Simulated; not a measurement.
Cell and atoms are relaxed with the symmetry kept. Start:

Space group Pnma (No. 62). a = 5.756 Å, b = 3.731 Å, c = 6.686 Å, α = 90.00°, β = 90.00°, γ = 90.00°
| atom | site | symmetry | x | y | z |
| --- | --- | --- | --- | --- | --- |
| Co | 4c | .m. | 0.8601 | 0.2500 | 0.0692 |
| P | 4c | .m. | 0.2318 | 0.2500 | 0.1209 |
| W | 4c | .m. | 0.9666 | 0.2500 | 0.6683 |

Level of theory: DFT PBE, scalar-relativistic, plane waves, PAW.

Cutoff 420 eV; k points 6×10×6 on the computed 12-atom cell (Γ-centred); Gaussian smearing, width 0.10 eV; no spin polarisation.

Q: What does it relax to?

A: The volume rises by 0.25 Å³/atom to 12.21 Å³/atom, and the energy falls by 4.9 meV/atom. Final structure:
```yaml
crystal:
  lattice:
    - [5.78535, 0.00000, 0.00000]
    - [0.00000, 3.75655, 0.00000]
    - [0.00000, 0.00000, 6.74295]
  atoms:
    - { symbol: Co, position: [0.85950, 0.25000, 0.06975] }
    - { symbol: Co, position: [0.35950, 0.25000, 0.43025] }
    - { symbol: Co, position: [0.14050, 0.75000, 0.93025] }
    - { symbol: Co, position: [0.64050, 0.75000, 0.56975] }
    - { symbol: P, position: [0.23235, 0.25000, 0.12112] }
    - { symbol: P, position: [0.73235, 0.25000, 0.37888] }
    - { symbol: P, position: [0.76765, 0.75000, 0.87888] }
    - { symbol: P, position: [0.26765, 0.75000, 0.62112] }
    - { symbol: W, position: [0.96756, 0.25000, 0.66850] }
    - { symbol: W, position: [0.46756, 0.25000, 0.83150] }
    - { symbol: W, position: [0.03244, 0.75000, 0.33150] }
    - { symbol: W, position: [0.53244, 0.75000, 0.16850] }
```

Course of the relaxation (steps run on the plane waves of an earlier cell, and the basis is chosen afresh near the end, so energy and pressure can step there; trial steps that raised the energy were taken back; energies are free energies):

```csv
step,E − E_final (meV/atom),largest force component (eV/Å),P (GPa),V (Å³/atom)
1,4.9,0.123,6.12,11.97
2,0.4,0.108,-0.13,12.22
3,0.2,0.052,-0.01,12.21
4,0.2,0.024,0.01,12.21
5,0.1,0.003,0.00,12.21
6,0.0,0.003,0.02,12.21
```

Spin–orbit coupling is left out, which can shift energies with elements as heavy as these.

Cost: 1 run of about 7 core-minutes, on Arm Neoverse V2 (shared hosts).